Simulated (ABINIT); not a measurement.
# BeSe (F-43m) in ABINIT: a series of runs

The runs below take BeSe through single point, with PW91, WC.

All numbers are computed with ABINIT 10.8.3 (patched build); they aren't measurements. Logs are shortened: lines on timing, memory, paths and dates and some standing lists are left out, and cuts for length are marked. The log counts tension as positive stress, the text compression.

## Step 1: The structure

Symmetry: F-43m, No. 216, cubic system. The conventional cell has a = 5.070 Å, b = 5.070 Å, c = 5.070 Å, α = 90.00°, β = 90.00°, γ = 90.00°. Se (site symmetry -43m) is surrounded by 4 Be at 2.20 Å. Be (site symmetry -43m) is surrounded by 4 Se at 2.20 Å.

## Step 2: Single point, PW91

The input, run.abi:

```
# Pseudopotentials
pp_dirpath "./"
pseudos "Se.GGA_PBE-JTH.xml, Be.GGA_PBE-JTH.xml"

# Structure
acell 6.7747274576 6.7747274576 6.7747274576
rprim
     0.0000000000     0.7071067812     0.7071067812
     0.7071067812     0.0000000000     0.7071067812
     0.7071067812     0.7071067812     0.0000000000
ntypat 2
znucl 34 4
natom 2
typat 1 2
xcart
     7.1856835889     7.1856835889     7.1856835889
     0.0000000000     0.0000000000     0.0000000000

# Plane-wave basis
ecut 625.861884 eV
pawecutdg 45.0
pawxcdev 0

# k points
kptopt 1
ngkpt 9 9 9
nshiftk 1
shiftk 0.0 0.0 0.0

# Exchange and correlation
ixc -109134

# Bands and occupations
nband 9
occopt 3
tsmear 0.05 eV

# SCF cycle
nstep 100
tolvrs 1.0e-9

# Output
iomode 3
prtwf 0
prtden 0
prteig 0
prtebands 0
enunit 2
```

Potentials or basis: JTH PAW PBE v2.0.

Run with:

```
$ abinit run.abi > log 2>&1
```

run.abo:

```text
.Version 10.8.3 of ABINIT
 Symmetries : space group F-4 3 m (#216); Bravais cF (face-center cubic)
================================================================================
 Values of the parameters that define the memory need of the present run
     intxc =       0    ionmov =       0      iscf =      17    lmnmax =       8
     lnmax =       4     mgfft =      30  mpssoang =       2    mqgrid =    3001
     natom =       2  nloc_mem =       2    nspden =       1   nspinor =       1
    nsppol =       1      nsym =      24    n1xccc =       1    ntypat =       2
    occopt =       3   xclevel =       2
       mpw =        1185          nfft =       27000          nkpt =          35
 PAW method is used; the additional fine FFT grid is defined by:
   mgfftf=        45    nfftf =     91125
================================================================================
================================================================================

--------------------------------------------------------------------------------
------------- Echo of variables that govern the present computation ------------
--------------------------------------------------------------------------------
 -outvars: echo values of preprocessed input variables --------
            acell      6.7747274576E+00  6.7747274576E+00  6.7747274576E+00 Bohr
              amu      7.89600000E+01  9.01218200E+00
             ecut      2.30000000E+01 Hartree
           enunit           2
              ixc     -109134
         kptrlatt        9    0    0      0    9    0      0    0    9
          kptrlen      6.09725471E+01
            natom           2
            nband           9
            ngfft          30      30      30
          ngfftdg          45      45      45
             nkpt          35
            nstep         100
             nsym          24
           ntypat           2
           occopt           3
        pawecutdg      4.50000000E+01 Hartree
         pawxcdev           0
           prtden           0
        prtebands           0
           prteig           0
            prtwf           0
            rprim      0.0000000000E+00  7.0710678120E-01  7.0710678120E-01
                       7.0710678120E-01  0.0000000000E+00  7.0710678120E-01
                       7.0710678120E-01  7.0710678120E-01  0.0000000000E+00
          spgroup         216
           tolvrs      1.00000000E-09
           tsmear      1.83746611E-03 Hartree
            typat      1  2
           useylm           1
           xangst      3.8024999974E+00  3.8024999974E+00  3.8024999974E+00
                      -9.3238133403E-11 -9.3238344484E-11 -9.3238133403E-11
            xcart      7.1856835889E+00  7.1856835889E+00  7.1856835889E+00
                      -1.7619453662E-10 -1.7619493551E-10 -1.7619453662E-10
             xred      7.4999999998E-01  7.4999999998E-01  7.4999999998E-01
                      -1.8390206025E-11 -1.8390122758E-11 -1.8390206025E-11
            znucl       34.00000    4.00000

================================================================================

 chkinp: Checking input parameters for consistency.

================================================================================
== DATASET  1 ==================================================================

--- !DatasetInfo
iteration_state: {dtset: 1, }
dimensions: {natom: 2, nkpt: 35, mband: 9, nsppol: 1, nspinor: 1, nspden: 1, mpw: 1185, }
cutoff_energies: {ecut:  23.0, pawecutdg:  45.0, }
electrons: {nelect:   1.00000000E+01, charge:   0.00000000E+00, occopt:   3.00000000E+00, tsmear:   1.83746611E-03, }
meta: {optdriver: 0, ionmov: 0, optcell: 0, iscf: 17, paral_kgb: 0, }
...

 Real(R)+Recip(G) space primitive vectors, cartesian coordinates (Bohr,Bohr^-1):
 R(1)=  0.0000000  4.7904557  4.7904557  G(1)= -0.1043742  0.1043742  0.1043742
 R(2)=  4.7904557  0.0000000  4.7904557  G(2)=  0.1043742 -0.1043742  0.1043742
 R(3)=  4.7904557  4.7904557  0.0000000  G(3)=  0.1043742  0.1043742 -0.1043742
 Unit cell volume ucvol=  2.1986722E+02 bohr^3
 Angles (23,13,12)=  6.00000000E+01  6.00000000E+01  6.00000000E+01 degrees

 Coarse grid specifications (used for wave-functions):

 getcut: wavevector=  0.0000  0.0000  0.0000  ngfft=  30  30  30
         ecut(hartree)=     23.000   => boxcut(ratio)=   2.05344

 Fine grid specifications (used for densities):

 getcut: wavevector=  0.0000  0.0000  0.0000  ngfft=  45  45  45
         ecut(hartree)=     45.000   => boxcut(ratio)=   2.15075

--- Pseudopotential description ------------------------------------------------
- pspini: atom type   1  psp file is ./Se.GGA_PBE-JTH.xml
 Pseudopotential format is: paw10
 basis_size (lnmax)=  4 (lmn_size=  8), orbitals=   0   0   1   1
 Spheres core radius: rc_sph= 2.21132333
 Shapefunction is BESSEL type: shapef(r,l)=aa(1,l)*jl(q(1,l)*r)+aa(2,l)*jl(q(2,l)*r)
 Radius for shape functions =  2.00656599
 Compensation charge density is not taken into account in XC energy/potential

- pspini: atom type   2  psp file is ./Be.GGA_PBE-JTH.xml
 Pseudopotential format is: paw10
 basis_size (lnmax)=  4 (lmn_size=  8), orbitals=   0   0   1   1
 Spheres core radius: rc_sph= 1.60727588
 Shapefunction is SIN type: shapef(r)=[sin(pi*r/rshp)/(pi*r/rshp)]**2
 Radius for shape functions =  1.40108027
 Compensation charge density is not taken into account in XC energy/potential

   3.52033561E+02                                ecore*ucvol(ha*bohr**3)
--------------------------------------------------------------------------------

================================================================================

--- !BeginCycle
iteration_state: {dtset: 1, }
solver: {iscf: 17, nstep: 100, nline: 4, wfoptalg: 10, }
tolerances: {tolvrs: 1.00E-09, }
...

     iter   Etot(hartree)      deltaE(h)  residm     nres2
 ETOT  1  -23.519119022197    -2.352E+01 3.898E+01 3.597E+00
 ETOT  2  -24.452866091990    -9.337E-01 2.350E-02 1.529E+00
 ETOT  3  -24.448095405603     4.771E-03 6.875E-03 2.991E-01
 ETOT  4  -24.447338463679     7.569E-04 1.136E-04 1.910E-02
 ETOT  5  -24.447374962661    -3.650E-05 2.265E-05 1.868E-03
 ETOT  6  -24.447387552430    -1.259E-05 2.311E-06 5.107E-05
 ETOT  7  -24.447387669809    -1.174E-07 2.326E-06 2.226E-05
 ETOT  8  -24.447387651591     1.822E-08 2.061E-07 4.434E-07
 ETOT  9  -24.447387653061    -1.470E-09 2.190E-07 2.955E-08
 ETOT 10  -24.447387653071    -9.820E-12 1.941E-08 1.150E-09
 ETOT 11  -24.447387653085    -1.401E-11 2.076E-08 9.164E-11

 At SCF step   11       nres2   =  9.16E-11 < tolvrs=  1.00E-09 =>converged.

 Cartesian components of stress tensor (hartree/bohr^3)
  sigma(1 1)= -1.78240420E-04  sigma(3 2)=  0.00000000E+00
  sigma(2 2)= -1.78240420E-04  sigma(3 1)=  0.00000000E+00
  sigma(3 3)= -1.78240420E-04  sigma(2 1)=  0.00000000E+00

--- !ResultsGS
iteration_state: {dtset: 1, }
comment   : Summary of ground state results
lattice_vectors:
- [  0.0000000,   4.7904557,   4.7904557, ]
- [  4.7904557,   0.0000000,   4.7904557, ]
- [  4.7904557,   4.7904557,   0.0000000, ]
lattice_lengths: [   6.77473,    6.77473,    6.77473, ]
lattice_angles: [ 60.000,  60.000,  60.000, ] # degrees, (23, 13, 12)
lattice_volume:   2.1986722E+02
convergence: {deltae: -1.401E-11, res2:  9.164E-11, residm:  2.076E-08, diffor: null, }
etotal    :  -2.44473877E+01
entropy   :   0.00000000E+00
fermie    :   1.08686811E-01
cartesian_stress_tensor: # hartree/bohr^3
- [ -1.78240420E-04,   0.00000000E+00,   0.00000000E+00, ]
- [  0.00000000E+00,  -1.78240420E-04,   0.00000000E+00, ]
- [  0.00000000E+00,   0.00000000E+00,  -1.78240420E-04, ]
pressure_GPa:   5.2440E+00
xred      :
- [  7.5000E-01,   7.5000E-01,   7.5000E-01, Se]
- [ -1.8390E-11,  -1.8390E-11,  -1.8390E-11, Be]
cartesian_forces: # hartree/bohr
- [ -1.05391013E-29,   3.51303375E-30,   3.51303375E-30, ]
- [  1.05391013E-29,  -3.51303375E-30,  -3.51303375E-30, ]
force_length_stats: {min:   1.16514148E-29, max:   1.16514148E-29, mean:   1.16514148E-29, }
...

 Integrated electronic density in atomic spheres:
 ------------------------------------------------
 Atom  Sphere_radius  Integrated_density
    1        2.21132          4.13354667
    2        1.60728          2.55601257

================================================================================

 ----iterations are completed or convergence reached----

 Mean square residual over all n,k,spin=   65.978E-12; max=  20.756E-09
 reduced coordinates (array xred) for    2 atoms
       0.749999999982      0.749999999982      0.749999999982
      -0.000000000018     -0.000000000018     -0.000000000018
 rms dE/dt=  4.7600E-29; max dE/dt=  6.7316E-29; dE/dt below (all hartree)
    1      -0.000000000000      0.000000000000      0.000000000000
    2       0.000000000000      0.000000000000      0.000000000000

 cartesian coordinates (angstrom) at end:
    1      3.80249999742590     3.80249999742590     3.80249999742590
    2     -0.00000000009324    -0.00000000009324    -0.00000000009324

 cartesian forces (hartree/bohr) at end:
    1     -0.00000000000000     0.00000000000000     0.00000000000000
    2      0.00000000000000    -0.00000000000000    -0.00000000000000
 frms,max,avg= 6.7269475E-30 1.0539101E-29   0.000E+00  0.000E+00  0.000E+00 h/b

 cartesian forces (eV/Angstrom) at end:
    1     -0.00000000000000     0.00000000000000     0.00000000000000
    2      0.00000000000000    -0.00000000000000    -0.00000000000000
 frms,max,avg= 3.4591355E-28 5.4194238E-28   0.000E+00  0.000E+00  0.000E+00 e/A
 length scales=  6.774727457600  6.774727457600  6.774727457600 bohr
              =  3.585031378209  3.585031378209  3.585031378209 angstroms
 Fermi (or HOMO) energy (hartree) =   0.10869   Average Vxc (hartree)=  -0.36513
 Eigenvalues (hartree) for nkpt=  35  k points:
 kpt#   1, nband=  9, wtk=  0.00137, kpt=  0.0000  0.0000  0.0000 (reduced coord)
  -3.60912   -0.45627    0.06150    0.06150    0.06150    0.23405    0.24699    0.24699
   0.24699
      occupation numbers for kpt#   1
   2.00000    2.00000    2.00000    2.00000    2.00000    0.00000    0.00000    0.00000
   0.00000
 prteigrs : prtvol=0 or 1, do not print more k-points.

 Fermi (or HOMO) energy (eV) =   2.95752   Average Vxc (eV)=  -9.93573
 Eigenvalues (   eV  ) for nkpt=  35  k points:
 kpt#   1, nband=  9, wtk=  0.00137, kpt=  0.0000  0.0000  0.0000 (reduced coord)
 -98.20923  -12.41571    1.67344    1.67344    1.67344    6.36869    6.72097    6.72097
   6.72097
 prteigrs : prtvol=0 or 1, do not print more k-points.

--- !EnergyTerms
iteration_state     : {dtset: 1, }
comment             : Components of total free energy in Hartree
kinetic             :  5.44823636721083E+00
hartree             :  2.62204673614735E+00
xc                  : -7.22952859604423E+00
Ewald energy        : -1.44509087574608E+01
psp_core            :  1.60111888724279E+00
local_psp           : -9.07537407263187E+00
PAW spherical_terms : -3.36297882363688E+00
internal            : -2.44473882591729E+01
'-kT*entropy'       : -4.04153860839327E-15
total_energy        : -2.44473882591729E+01
total_energy_eV     : -6.65247324625814E+02
...

--- !EnergyTermsDC
iteration_state     : {dtset: 1, }
comment             : '"Double-counting" decomposition of free energy'
band_energy         : -8.32078389822232E+00
Ewald energy        : -1.44509087574608E+01
psp_core            :  1.60111888724279E+00
xc_dc               : -5.10649907698438E+00
PAW spherical_terms :  1.82968519233986E+00
internal            : -2.44473876530849E+01
'-kT*entropy'       : -4.04153860839327E-15
total_energy_dc     : -2.44473876530849E+01
total_energy_dc_eV  : -6.65247308133320E+02
...

--- !EnergyTermsWithPAWCore
iteration_state     : {dtset: 1, }
comment             : 'Components of total free energy, including PAW core contributions'
Total energy        : -2.44545614845475E+03
Total energy DC     : -2.44545614784866E+03
Total energy (eV)   : -6.65442518032113E+04
Total energy DC (eV): -6.65442517867188E+04
...

 Cartesian components of stress tensor (hartree/bohr^3)
  sigma(1 1)= -1.78240420E-04  sigma(3 2)=  0.00000000E+00
  sigma(2 2)= -1.78240420E-04  sigma(3 1)=  0.00000000E+00
  sigma(3 3)= -1.78240420E-04  sigma(2 1)=  0.00000000E+00

-Cartesian components of stress tensor (GPa)         [Pressure=  5.2440E+00 GPa]
- sigma(1 1)= -5.24401422E+00  sigma(3 2)=  0.00000000E+00
- sigma(2 2)= -5.24401422E+00  sigma(3 1)=  0.00000000E+00
- sigma(3 3)= -5.24401422E+00  sigma(2 1)=  0.00000000E+00

== END DATASET(S) ==============================================================
================================================================================

 -outvars: echo values of variables after computation  --------
            acell      6.7747274576E+00  6.7747274576E+00  6.7747274576E+00 Bohr
           etotal     -2.4447387653E+01
            fcart     -1.0539101251E-29  3.5130337503E-30  3.5130337503E-30
                       1.0539101251E-29 -3.5130337503E-30 -3.5130337503E-30
            rprim      0.0000000000E+00  7.0710678120E-01  7.0710678120E-01
                       7.0710678120E-01  0.0000000000E+00  7.0710678120E-01
                       7.0710678120E-01  7.0710678120E-01  0.0000000000E+00
           strten     -1.7824042043E-04 -1.7824042043E-04 -1.7824042043E-04
                       0.0000000000E+00  0.0000000000E+00  0.0000000000E+00
           xangst      3.8024999974E+00  3.8024999974E+00  3.8024999974E+00
                      -9.3238133403E-11 -9.3238344484E-11 -9.3238133403E-11
             xred      7.4999999998E-01  7.4999999998E-01  7.4999999998E-01
                      -1.8390206025E-11 -1.8390122758E-11 -1.8390206025E-11
 Calculation completed.
```

It took 17 s on 1 thread of Arm Neoverse V1, shared host; peak memory 0.1 GiB.

Results:

```yaml
Free_energy: -665.2473 eV
Pressure: 5.2 GPa
Band_gap_on_the_k_mesh: 2.63 eV, indirect (least direct gap 4.70 eV)
Valence_electrons_inside_the_program's_atomic_spheres: Se 4.13; Be 2.56
```

Caveat: the PAW data sets were made with another functional, which shifts forces and pressure a little; an odd mesh through Γ misses points on the zone boundary, where band edges often lie.

## Step 3: Single point, WC

Changes to run.abi since step 2:

```diff
@@ -30,3 +30,3 @@
 # Exchange and correlation
-ixc -109134
+ixc 23
```

Potentials or basis: JTH PAW PBE v2.0.

Run with:

```
$ abinit run.abi > log 2>&1
```

run.abo:

```text
.Version 10.8.3 of ABINIT
 Symmetries : space group F-4 3 m (#216); Bravais cF (face-center cubic)
================================================================================
 Values of the parameters that define the memory need of the present run
     intxc =       0    ionmov =       0      iscf =      17    lmnmax =       8
     lnmax =       4     mgfft =      30  mpssoang =       2    mqgrid =    3001
     natom =       2  nloc_mem =       2    nspden =       1   nspinor =       1
    nsppol =       1      nsym =      24    n1xccc =       1    ntypat =       2
    occopt =       3   xclevel =       2
       mpw =        1185          nfft =       27000          nkpt =          35
 PAW method is used; the additional fine FFT grid is defined by:
   mgfftf=        45    nfftf =     91125
================================================================================
================================================================================

--------------------------------------------------------------------------------
------------- Echo of variables that govern the present computation ------------
--------------------------------------------------------------------------------
 -outvars: echo values of preprocessed input variables --------
            acell      6.7747274576E+00  6.7747274576E+00  6.7747274576E+00 Bohr
              amu      7.89600000E+01  9.01218200E+00
             ecut      2.30000000E+01 Hartree
           enunit           2
              ixc          23
         kptrlatt        9    0    0      0    9    0      0    0    9
          kptrlen      6.09725471E+01
            natom           2
[... 216 lines left out ...]
internal            : -2.43730001461261E+01
'-kT*entropy'       : -2.30780128636167E-14
total_energy_dc     : -2.43730001461262E+01
total_energy_dc_eV  : -6.63223120949590E+02
...

--- !EnergyTermsWithPAWCore
iteration_state     : {dtset: 1, }
comment             : 'Components of total free energy, including PAW core contributions'
Total energy        : -2.44437119964827E+03
Total energy DC     : -2.44437119973288E+03
Total energy (eV)   : -6.65147288421809E+04
Total energy DC (eV): -6.65147288444834E+04
...

 Cartesian components of stress tensor (hartree/bohr^3)
  sigma(1 1)= -1.06314441E-04  sigma(3 2)=  0.00000000E+00
  sigma(2 2)= -1.06314441E-04  sigma(3 1)=  0.00000000E+00
  sigma(3 3)= -1.06314441E-04  sigma(2 1)=  0.00000000E+00

-Cartesian components of stress tensor (GPa)         [Pressure=  3.1279E+00 GPa]
- sigma(1 1)= -3.12787885E+00  sigma(3 2)=  0.00000000E+00
- sigma(2 2)= -3.12787885E+00  sigma(3 1)=  0.00000000E+00
- sigma(3 3)= -3.12787885E+00  sigma(2 1)=  0.00000000E+00

== END DATASET(S) ==============================================================
================================================================================

 -outvars: echo values of variables after computation  --------
            acell      6.7747274576E+00  6.7747274576E+00  6.7747274576E+00 Bohr
           etotal     -2.4373000146E+01
            fcart     -0.0000000000E+00 -0.0000000000E+00 -0.0000000000E+00
                      -0.0000000000E+00 -0.0000000000E+00 -0.0000000000E+00
            rprim      0.0000000000E+00  7.0710678120E-01  7.0710678120E-01
                       7.0710678120E-01  0.0000000000E+00  7.0710678120E-01
                       7.0710678120E-01  7.0710678120E-01  0.0000000000E+00
           strten     -1.0631444137E-04 -1.0631444137E-04 -1.0631444137E-04
                       0.0000000000E+00  0.0000000000E+00  0.0000000000E+00
           xangst      3.8024999974E+00  3.8024999974E+00  3.8024999974E+00
                      -9.3238133403E-11 -9.3238344484E-11 -9.3238133403E-11
             xred      7.4999999998E-01  7.4999999998E-01  7.4999999998E-01
                      -1.8390206025E-11 -1.8390122758E-11 -1.8390206025E-11
 Calculation completed.
```

Wall time 13 s (1 thread of Arm Neoverse V1, shared host); peak memory 0.1 GiB.

Results:

```
Free energy                                           : -663.2231 eV
Pressure                                              : 3.1 GPa
Band gap on the k mesh                                : 2.46 eV, indirect (least direct gap 4.53 eV)
Valence electrons inside the program's atomic spheres : Se 4.12; Be 2.55
```

Levels at points of the mesh, in eV from the valence-band top:
| k point | band 3 | band 4 | band 5 | band 6 | band 7 | band 8 |
| --- | --- | --- | --- | --- | --- | --- |
| (0.00, 0.00, 0.00) | 0.00 | 0.00 | 0.00 | 4.53 | 5.01 | 5.01 |

Caveat: the PAW data sets were made with another functional, which shifts forces and pressure a little; an odd mesh through Γ misses points on the zone boundary, where band edges often lie.
